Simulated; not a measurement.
## MoS2 under strain — field gradients at the nuclei

The cell is a structure deposited in the COD, relaxed with PBE at fixed cell and then changed (z stretched by 3 %, ions relaxed).

```yaml
crystal:
  lattice:
    - [3.14000, 0.00000, 0.00000]
    - [-1.57000, 2.71932, 0.00000]
    - [0.00000, 0.00000, 12.90590]
  atoms:
    - { symbol: Mo, position: [0.33333, 0.66667, 0.25000] }
    - { symbol: Mo, position: [0.66667, 0.33333, 0.75000] }
    - { symbol: S, position: [0.33333, 0.66667, 0.62797] }
    - { symbol: S, position: [0.66667, 0.33333, 0.12797] }
    - { symbol: S, position: [0.33333, 0.66667, 0.87203] }
    - { symbol: S, position: [0.66667, 0.33333, 0.37203] }
```

Atoms are numbered from 1 in the order listed; like atoms form one site, named after its first atom.

Method: Kohn–Sham DFT, PBE, plane waves and PAW, scalar-relativistic, collinear spin, 420 eV cutoff, Γ-centred 16×16×4 k-points, Fermi–Dirac smearing 0.02 eV. Start moments as typed (μB): 2 on each Mo, none on the rest.

Conventions: |V_zz| ≥ |V_yy| ≥ |V_xx|, η = (V_xx − V_yy)/V_zz, C_Q = eQV_zz/h.

⁹⁵Mo: I = 5/2, Q = -22.00 mb; S-33: I = 3/2, Q = -69.40 mb. Q values from Pyykkö, Mol. Phys. 116, 1328 (2018).

Q: Which values are expected at the nuclei?

A: 

| site | atoms (order as listed) | first shell | V_zz (10²¹ V/m²) | η | C_Q (MHz) |
| --- | --- | --- | --- | --- | --- |
| Mo | 1, 2 | 6 S at 2.40 Å | -7.07 | 0.00 | 3.76 |
| S | 3, 4, 5, 6 | 3 Mo at 2.40 Å | -5.25 | 0.00 | 8.82 |

An axis of threefold or higher order runs through Mo and S, so V_zz lies along it and η is zero.

Without spin–orbit coupling (the program notes it for Mo) the gradients can shift by some per cent, and by up to a factor of two, as the program warns. The start moments die out, and the run ends without spin.

The run behind this (6 atoms in its input) took 35 s (wall time) on one thread of AMD EPYC 9R45 (Zen 5), with a peak memory of 0.92 GiB. Command: `dft run input.yaml --threads 1 --pin off --max-ram 3072MiB --backend cpu --events-out ev --progress --plain --runs-dir out`. The host was shared, so the time is rough. The program was a development build.
